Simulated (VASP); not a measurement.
ZrNi:

```
Zr Ni
1.0
     1.63400   -4.96850    0.00000
     1.63400    4.96850    0.00000
     0.00000    0.00000    4.10100
Zr Ni
2 2
Direct
  0.63910 0.36090 0.25000
  0.36090 0.63910 0.75000
  0.91830 0.08170 0.25000
  0.08170 0.91830 0.75000
```

* Program: VASP 6.6.1
* Task: relaxation of cell and atoms
* Functional: PBEsol
* Potentials or basis: VASP PAW PBE potentials, release 64 (Zr_sv, Ni)
* Cutoff: 600 eV
* k mesh: 12 × 12 × 10
* Occupations: methfessel-paxton, width 0.1 eV
* Spin: no spin polarisation

At the start: pressure -4.3 GPa; volume 16.65 Å³/atom.

Question: Where does the relaxation end?

Answer: Over 11 steps the energy falls by 8.1 meV/atom and the volume is 16.16 Å³/atom (-2.9 %); space group Cmcm (No. 63, to 0.05 Å).

The path:
```tsv
step	energy change (eV)	largest force (eV/Å)	pressure (GPa)	volume (Å³)
1	0.0000	0.1173	-4.27	66.59
2	0.0096	0.1594	5.94	62.40
3	-0.0294	0.0783	0.11	64.58
4	-0.0294	0.0776	0.00	64.62
5	-0.0308	0.0546	0.01	64.63
6	-0.0322	0.0111	-0.03	64.65
7	-0.0322	0.0094	-0.06	64.65
8	-0.0322	0.0094	-0.06	64.65
9	-0.0322	0.0032	0.10	64.58
10	-0.0322	0.0025	0.07	64.61
11	-0.0322	0.0044	0.07	64.64
```

Final structure:
```cif
data_structure
_symmetry_space_group_name_H-M 'P 1'
_symmetry_Int_Tables_number 1
_cell_length_a 5.2006
_cell_length_b 5.2006
_cell_length_c 4.0130
_cell_angle_alpha 90.000
_cell_angle_beta 90.000
_cell_angle_gamma 143.446
_cell_volume 64.64
loop_
_atom_site_label
_atom_site_type_symbol
_atom_site_fract_x
_atom_site_fract_y
_atom_site_fract_z
_atom_site_occupancy
Zr1 Zr 0.63878 0.36122 0.25000 1
Zr2 Zr 0.36122 0.63878 0.75000 1
Ni1 Ni 0.91708 0.08292 0.25000 1
Ni2 Ni 0.08292 0.91708 0.75000 1
```

Caveat: the PAW data sets were made with another functional, which shifts forces and pressure a little.

Cost: the PBEsol cell relaxation behind this (4 atoms in its input) needed 19 min on 2 MPI ranks of Intel Xeon Platinum 8559C (Emerald Rapids). Command: `mpirun -np 2 vasp_std > vasp.out`. The host was shared, so the time is rough.
